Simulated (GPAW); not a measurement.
# AlAs (P6_3mc) in GPAW: convergence with plane-wave cutoff (eV)

Aim: find how far plane-wave cutoff (eV) must go before the results for AlAs settle, at PBE. This setting moves, with any that are tied to it; all else stays.

Program: GPAW 26.7.0. These are calculated values, not measurements. Logs are shortened: lines on timing, memory, paths and dates and some standing lists are left out, and cuts for length are marked. The log counts tension as positive stress, the text compression.

### Step 1. The crystal as given

The structure is hexagonal, space group P6_3mc (No. 186). Conventional cell: a = 4.002 Å, b = 4.002 Å, c = 6.578 Å, α = 90.00°, β = 90.00°, γ = 120.00°. As (site symmetry 3m) has 4 Al at 2.45 to 2.46 Å as nearest neighbours. Al (site symmetry 3m) is surrounded by 4 As at 2.45 to 2.46 Å.

Measurements of this composition are mostly on another form, of space group No. 216.

### Step 2. With plane-wave cutoff (eV) 200

Contents of run.py:

```python
from ase import Atoms
from ase.dft.bandgap import bandgap
from ase.io import write
from ase.units import GPa
from gpaw import GPAW, PW, setup_paths

setup_paths.insert(0, '.')

atoms = Atoms(['As', 'As', 'Al', 'Al'],
              cell=[[4.002394052, 0.0, 0.0],
                    [-2.001197026, 3.466174925, 0.0],
                    [0.0, 0.0, 6.577805]],
              scaled_positions=[[0.6666666667, 0.3333333333, 0.875317],
                                [0.3333333333, 0.6666666667, 0.375317],
                                [0.6666666667, 0.3333333333, 0.500683],
                                [0.3333333333, 0.6666666667, 0.000683]],
              pbc=True)

calc = GPAW(mode=PW(200),
            xc='PBE',
            kpts={'size': (6, 6, 3), 'gamma': True},
            occupations={'name': 'fermi-dirac', 'width': 0.05},
            setups={'Al': 'jth', 'As': 'jth'},
            nbands=-10,
            convergence={'density': 1e-05, 'energy': 1e-05},
            maxiter=100,
            txt='gpaw.txt')
atoms.calc = calc
energy = atoms.get_potential_energy()
forces = atoms.get_forces()
stress = atoms.get_stress()
calc.write('gs.gpw')
write('result.traj', atoms)
print(f'Energy: {energy:.6f} eV')
print('Forces (eV/A):')
print(forces.round(4))
print('Stress (GPa):', (stress / GPa).round(3))
print('Fermi level:', round(calc.get_fermi_level(), 4), 'eV')
print(f'Gap: {bandgap(calc)[0]:.4f} eV, direct: {bandgap(calc, direct=True)[0]:.4f} eV')
```

Potentials or basis: JTH PAW 2.0, PBE, pw.

On the command line:

```console
$ OMP_NUM_THREADS=1 python run.py
```

Run time: 7.9 s. Hardware: 1 thread of AMD EPYC 7R13 (Zen 3), shared host; peak memory 0.13 GiB.

Results:

```yaml
Free_energy: -12.6629 eV
Pressure: -56.5 GPa
Largest_force: 0.004 eV/Å
Band_gap_on_the_k_mesh: 1.74 eV, indirect (least direct gap 1.76 eV)
```

### Step 3. With plane-wave cutoff (eV) 250

run.py, as its differences from that of step 2:

```diff
@@ -18,3 +18,3 @@
 
-calc = GPAW(mode=PW(200),
+calc = GPAW(mode=PW(250),
             xc='PBE',
```

Potentials or basis: JTH PAW 2.0, PBE, pw.

On the command line:

```console
$ OMP_NUM_THREADS=1 python run.py
```

Wall time 8.2 s (1 thread of AMD EPYC 7R13 (Zen 3), shared host); peak memory 0.14 GiB.

What came out:

```
Free energy            : -17.9366 eV
Pressure               : -7.2 GPa
Largest force          : 0.026 eV/Å
Band gap on the k mesh : 1.73 eV, indirect (least direct gap 1.77 eV)
```

### Step 4. With plane-wave cutoff (eV) 300

run.py, as its differences from that of step 3:

```diff
@@ -18,3 +18,3 @@
 
-calc = GPAW(mode=PW(250),
+calc = GPAW(mode=PW(300),
             xc='PBE',
```

On the command line:

```console
$ OMP_NUM_THREADS=1 python run.py
```

Wall time 9.2 s (1 thread of AMD EPYC 7R13 (Zen 3), shared host); peak memory 0.14 GiB.

Results:

```yaml
Free_energy: -18.5859 eV
Pressure: 1.2 GPa
Largest_force: 0.006 eV/Å
Band_gap_on_the_k_mesh: 1.73 eV, indirect (least direct gap 1.77 eV)
```

### Step 5. With plane-wave cutoff (eV) 350

run.py, as its differences from that of step 4:

```diff
@@ -18,3 +18,3 @@
 
-calc = GPAW(mode=PW(300),
+calc = GPAW(mode=PW(350),
             xc='PBE',
```

On the command line:

```console
$ OMP_NUM_THREADS=1 python run.py
```

Wall time 13 s (1 thread of AMD EPYC 7R13 (Zen 3), shared host); peak memory 0.15 GiB.

What came out:

```yaml
Free_energy: -18.6236 eV
Pressure: 2.1 GPa
Largest_force: 0.011 eV/Å
Band_gap_on_the_k_mesh: 1.73 eV, indirect (least direct gap 1.78 eV)
```

### Step 6. With plane-wave cutoff (eV) 400

run.py, as its differences from that of step 5:

```diff
@@ -18,3 +18,3 @@
 
-calc = GPAW(mode=PW(350),
+calc = GPAW(mode=PW(400),
             xc='PBE',
```

Potentials or basis: JTH PAW 2.0, PBE, pw.

On the command line:

```console
$ OMP_NUM_THREADS=1 python run.py
```

Run time: 11 s. Hardware: 1 thread of AMD EPYC 7R13 (Zen 3), shared host; peak memory 0.16 GiB.

Results:

| Item | Value |
| --- | --- |
| Free energy | -18.6278 eV |
| Pressure | 2.0 GPa |
| Largest force | 0.011 eV/Å |
| Band gap on the k mesh | 1.74 eV, indirect (least direct gap 1.78 eV) |

### Step 7. With plane-wave cutoff (eV) 500

run.py, as its differences from that of step 6:

```diff
@@ -18,3 +18,3 @@
 
-calc = GPAW(mode=PW(400),
+calc = GPAW(mode=PW(500),
             xc='PBE',
```

On the command line:

```console
$ OMP_NUM_THREADS=1 python run.py
```

It took 19 s on 1 thread of AMD EPYC 7R13 (Zen 3), shared host; peak memory 0.17 GiB.

Results (log left out):

```
Free energy            : -18.6350 eV
Pressure               : 2.1 GPa
Largest force          : 0.011 eV/Å
Band gap on the k mesh : 1.74 eV, indirect (least direct gap 1.78 eV)
```

### Step 8. With plane-wave cutoff (eV) 600

run.py, as its differences from that of step 7:

```diff
@@ -18,3 +18,3 @@
 
-calc = GPAW(mode=PW(500),
+calc = GPAW(mode=PW(600),
             xc='PBE',
```

On the command line:

```console
$ OMP_NUM_THREADS=1 python run.py
```

It took 20 s on 1 thread of AMD EPYC 7R13 (Zen 3), shared host; peak memory 0.19 GiB.

It converged, with:

- Free energy: -18.6357 eV
- Pressure: 2.0 GPa
- Largest force: 0.011 eV/Å
- Band gap on the k mesh: 1.74 eV, indirect (least direct gap 1.78 eV)

### Step 9. With plane-wave cutoff (eV) 800

run.py, as its differences from that of step 8:

```diff
@@ -18,3 +18,3 @@
 
-calc = GPAW(mode=PW(600),
+calc = GPAW(mode=PW(800),
             xc='PBE',
```

Potentials or basis: JTH PAW 2.0, PBE, pw.

On the command line:

```console
$ OMP_NUM_THREADS=1 python run.py
```

Wall time 34 s (1 thread of AMD EPYC 7R13 (Zen 3), shared host); peak memory 0.23 GiB.

Results (log left out):

* Free energy: -18.6374 eV
* Pressure: 2.0 GPa
* Largest force: 0.011 eV/Å
* Band gap on the k mesh: 1.74 eV, indirect (least direct gap 1.78 eV)

### Step 10. With plane-wave cutoff (eV) 1000

run.py, as its differences from that of step 9:

```diff
@@ -18,3 +18,3 @@
 
-calc = GPAW(mode=PW(800),
+calc = GPAW(mode=PW(1000),
             xc='PBE',
```

Potentials or basis: JTH PAW 2.0, PBE, pw.

On the command line:

```console
$ OMP_NUM_THREADS=1 python run.py
```

gpaw.txt:

```text
__  _  _
 | _ |_)|_||  |
 |__||  | ||/\| - 26.7.0

Input parameters:
  mode=PW(ecut=1000.0),
  convergence={'density': 1e-05, 'energy': 1e-05},
  kpts=MonkhorstPack(size=(6, 6, 3), gamma=True),
  maxiter=100,
  nbands=-10,
  occupations=Occupations(name='fermi-dirac', width=0.05),
  setups={'Al': 'jth', 'As': 'jth'},
  xc=XC(name='PBE')

Diagonalizing LCAO Hamiltonian
Converting LCAO to pw mode

            As

            Al
        As

        Al

Atoms  # Å, Bohr magnetons
|   | symbol |         x |        y |        z |    initial magnetic moments |
|---|--------|-----------|----------|----------|-----------------------------|
| 0 |     As |  2.001197 | 1.155392 | 5.757665 | ( 0.0000,  0.0000,  0.0000) |
| 1 |     As | -0.000000 | 2.310783 | 2.468762 | ( 0.0000,  0.0000,  0.0000) |
| 2 |     Al |  2.001197 | 1.155392 | 3.293395 | ( 0.0000,  0.0000,  0.0000) |
| 3 |     Al | -0.000000 | 2.310783 | 0.004493 | ( 0.0000,  0.0000,  0.0000) |

Unit cell  # Å
| periodic |         x |        y |        z |  lengths |     angles |
|----------|-----------|----------|----------|----------|------------|
|      yes |  4.002394 | 0.000000 | 0.000000 | 4.002394 |  90.000000 |
|      yes | -2.001197 | 3.466175 | 0.000000 | 4.002394 |  90.000000 |
|      yes |  0.000000 | 0.000000 | 6.577805 | 6.577805 | 120.000000 |

Number of symmetries: 6
Symmetry operations  # r_c * U_cc + t_c -> r_c
|   | kind |            matrix            |
|---|------|------------------------------|
| 0 |  σ   |  1, 1, 0,  0,-1, 0,  0, 0, 1 |
| 1 |  E   |  1, 0, 0,  0, 1, 0,  0, 0, 1 |
| 2 |  C3  |  0, 1, 0, -1,-1, 0,  0, 0, 1 |
| 3 |  σ   |  0,-1, 0, -1, 0, 0,  0, 0, 1 |
| 4 |  σ   | -1, 0, 0,  1, 1, 0,  0, 0, 1 |
| 5 |  C3  | -1,-1, 0,  1, 0, 0,  0, 0, 1 |

BZ-sampling:
  Number of BZ points: 108
  Number of IBZ points: 17

  Monkhorst-Pack size: [6, 6, 3]
  Monkhorst-Pack shift: [0.08333333333333333, 0.08333333333333333, 0.0]

K-points  # in reciprocal-cell coordinates
|     |                                coordinates |     weight |
|-----|--------------------------------------------|------------|
|   0 | (  0.00000000,   0.00000000,   0.00000000) | 0.00925926 |
|   1 | (  0.00000000,   0.00000000,   0.33333333) | 0.01851852 |
|   2 | (  0.16666667,   0.00000000,  -0.33333333) | 0.05555556 |
|   3 | (  0.16666667,   0.00000000,   0.00000000) | 0.05555556 |
|   4 | (  0.16666667,   0.00000000,   0.33333333) | 0.05555556 |
|   5 | (  0.33333333,  -0.16666667,   0.00000000) | 0.05555556 |
|   6 | (  0.33333333,  -0.16666667,   0.33333333) | 0.11111111 |
|   7 | (  0.33333333,   0.00000000,  -0.33333333) | 0.05555556 |
|   8 | (  0.33333333,   0.00000000,   0.00000000) | 0.05555556 |
|   9 | (  0.33333333,   0.00000000,   0.33333333) | 0.05555556 |
| ... |                                            |            |
|  16 | (  0.50000000,   0.50000000,   0.33333333) | 0.05555556 |

Plane wave coefficients: 6580
Cutoff: 1000.0 eV

Spin-components: 1 (collinear spins)
Bands:           28
Projectors:      20
Spin-degeneracy: 2
Datatype:        complex128

Parallelization:
  kpt:    1
  domain: 1
  band:   1

Density:
  Valence electrons: 36.0
  Components: 1
  Grid points: [30 30 48]
  Charge: 0.0  # |e|

Potential:
  Grid points: [30 30 48]

species:
  As:
    name:    Arsenic
    Z:       33.0
    valence: 15
    core:    18
    charge:  0.0  # [|e|]
    compensation charges:
      type: bessel
      rc: 0.90  # [Å]
      lmax: 2
    cutoffs:
      filter: 1.11  # [Å]
      core: 1.86  # [Å]
    projectors
    | kind |    occ | energy [eV] | rcut [Å] |
    |------|--------|-------------|----------|
    |   4s |  2.000 |     -14.494 |    1.113 |
    |    s |        |      27.211 |    1.113 |
    |   4p |  3.000 |      -5.195 |    1.113 |
    |    p |        |      27.211 |    1.113 |
    |   3d | 10.000 |     -40.646 |    1.113 |
    |    d |        |       0.000 |    1.113 |

    Using partial waves for As as LCAO basis

  Al:
    name:    Aluminium
    Z:       13.0
    valence: 3
    core:    10
    charge:  0.0  # [|e|]
    compensation charges:
      type: sinc
      rc: 0.85  # [Å]
      lmax: 2
    cutoffs:
      filter: 1.01  # [Å]
      core: 2.44  # [Å]
    projectors
    | kind |    occ | energy [eV] | rcut [Å] |
    |------|--------|-------------|----------|
    |   3s |  2.000 |      -7.753 |    1.007 |
    |    s |        |      40.817 |    1.007 |
    |   3p |  1.000 |      -2.712 |    1.007 |
    |    p |        |      54.423 |    1.007 |

    Using partial waves for Al as LCAO basis

Reference energy: -136246.932282  # eV

eigensolver:
  PPCG
  Converge bands: occupied
  niter=2

density mixing:
  MSR1-Mixer
  Pratt-step length: 0.05
  Maximum mixing coefficient: 0.75
  Old densities: 10
  SVD Regularization: 0.005
  Good broyden scale: 1.0
  Trust region scale: 1.0
  Backstep threshold: 4.0
  History deletion threshold: 6.0
  Fourier metric: weight=20.0, sigma=0.015

occupation numbers:
  Fermi-Dirac:
    width: 0.0500  # eV

poisson solver:
  ecut: 8000.0  # eV

xc functional:
  name: PBE with 2 nearest neighbor stencil

convergence criteria:
- Maximum integral of absolute [dens]ity change: 1e-05 electrons / valence electron
- Maximum [total energy] change in last 3 cyles: 1e-05 eV / valence electron
- Maximum integral of absolute [eigenst]ate change: 4e-08 eV^2 / valence electron
maximum number of iterations: 100

SCF iterations
|iter     | |      energy | eigst |  dens |
|---------|-|-------------|-------|-------|
|iter:   1| |  -18.932217 | -0.42 |       |
|iter:   2| |  -18.892764 | -1.99 | -1.17 |
|iter:   3| |  -18.640276 | -2.10 | -1.20 |
|iter:   4| |  -18.641679 | -3.35 | -1.78 |
|iter:   5| |  -18.642501 | -4.01 | -2.33 |
|iter:   6| |  -18.642630 | -5.01 | -3.02 |
|iter:   7| |  -18.642634c| -6.18 | -3.79 |
|iter:   8| |  -18.642634c| -6.96 | -4.17 |
|iter:   9| |  -18.642635c| -7.73c| -4.45 |
|iter:  10| |  -18.642635c| -7.78c| -5.41c|

Converged in 10 steps
Energy contributions relative to reference atoms: (reference = -136246.932282)

Energy contributions:
  Kinetic:          20.253778
  Coulomb:         -17.108538
  Zero:             -0.146973
  External:          0.000000
  Xc:              -21.640901
  Entropy:          -0.000000
  Spinorbit:         0.000000
  ----------------------------
  Free energy:     -18.642635
  Extrapolated:    -18.642635

dipole moment: (0.000001, -0.000003, -8.269540)  # |e|*Ang

Fermi level: 4.998
Eigenvalues  # (at kpt = [0.000, 0.000, 0.000])
| band index |      eig [eV] | occ [0-2] |
|------------|---------------|-----------|
|          0 |       -30.320 |     2.000 |
|        ... |               |           |
|         10 |        -7.781 |     2.000 |
|         11 |        -6.378 |     2.000 |
|         12 |        -1.489 |     2.000 |
|         13 |         3.192 |     2.000 |
|         14 |         3.192 |     2.000 |
|         15 |         4.041 |     2.000 |
[... 8 lines left out ...]
|         24 |         9.749 |     0.000 |
|         25 |        11.417 |     0.000 |
|        ... |               |           |
|         27 |        12.382 |     0.000 |

Gap: 1.736 eV
Transition (v -> c):
  (s=0, k=0, n=17, [0.00, 0.00, 0.00]) -> (s=0, k=16, n=18, [0.50, 0.50, 0.33])
Direct/indirect transitions are different
Direct gap: 1.777 eV
Transition at: (s=0, k=0, n=17, [0.00, 0.00, 0.00])

Forces  # eV/Ang
|        x |       y |        z |
|----------|---------|----------|
| -0.00000 | 0.00000 | -0.01060 |  # As   0
|  0.00000 | 0.00000 | -0.01057 |  # As   1
| -0.00000 | 0.00000 |  0.01062 |  # Al   2
|  0.00000 | 0.00000 |  0.01061 |  # Al   3

Stress tensor  # eV/Ang^3
|         x |         y |         z |
|-----------|-----------|-----------|
| -0.012827 |  0.000000 |  0.000000 |
|  0.000000 | -0.012827 |  0.000000 |
|  0.000000 |  0.000000 | -0.012505 |

# Writing to gs.gpw (mode='')
```

stdout:

```text
Energy: -18.642635 eV
Forces (eV/A):
[[-0.      0.     -0.0106]
 [ 0.      0.     -0.0106]
 [-0.      0.      0.0106]
 [ 0.      0.      0.0106]]
Stress (GPa): [-2.055 -2.055 -2.004  0.     0.     0.   ]
Fermi level: 4.9976 eV
Gap: 1.7360 eV, direct: 1.7774 eV
```

Run time: 35 s. Hardware: 1 thread of AMD EPYC 7R13 (Zen 3), shared host; peak memory 0.28 GiB.

What came out:

| Property | Result |
| --- | --- |
| Free energy | -18.6426 eV |
| Pressure | 2.0 GPa |
| Largest force | 0.011 eV/Å |
| Band gap on the k mesh | 1.74 eV, indirect (least direct gap 1.78 eV) |

### Step 11. Summary

```
plane-wave cutoff (eV)  energy less the tightest run, at zero smearing (meV/atom)  pressure (GPa)  largest force (eV/Å)  gap on the mesh (eV)  SCF cycles  CPU time (s)  peak memory (GiB)
                   200                                                    1494.93          -56.47                 0.004                 1.736          10           7.9               0.13
                   250                                                     176.51           -7.22                 0.026                 1.731          10           8.2               0.14
                   300                                                      14.18            1.19                 0.006                 1.734          10           9.1               0.14
                   350                                                       4.77            2.08                 0.011                 1.735          10            13               0.15
                   400                                                       3.71            2.01                 0.011                 1.735          10            11               0.16
                   500                                                       1.90            2.06                 0.011                 1.736          10            18               0.17
                   600                                                       1.74            2.04                 0.011                 1.736          10            20               0.19
                   800                                                       1.31            2.03                 0.011                 1.736          10            34               0.23
                  1000                                                       0.00            2.04                 0.011                 1.736          10            35               0.28
```

Against the tightest run, the pressure stays within 0.1 GPa from 350 on; the largest force stays within 0.005 eV/Å from 350 on; the gap on the mesh stays within 0.01 eV from 200 on. Not settled before the last step: the energy (to 1 meV/atom). The tightest run that finished is the yardstick and may itself not be fully converged.

Caveats: the program truncates these outside data sets; an odd mesh through Γ misses points on the zone boundary, where band edges often lie.
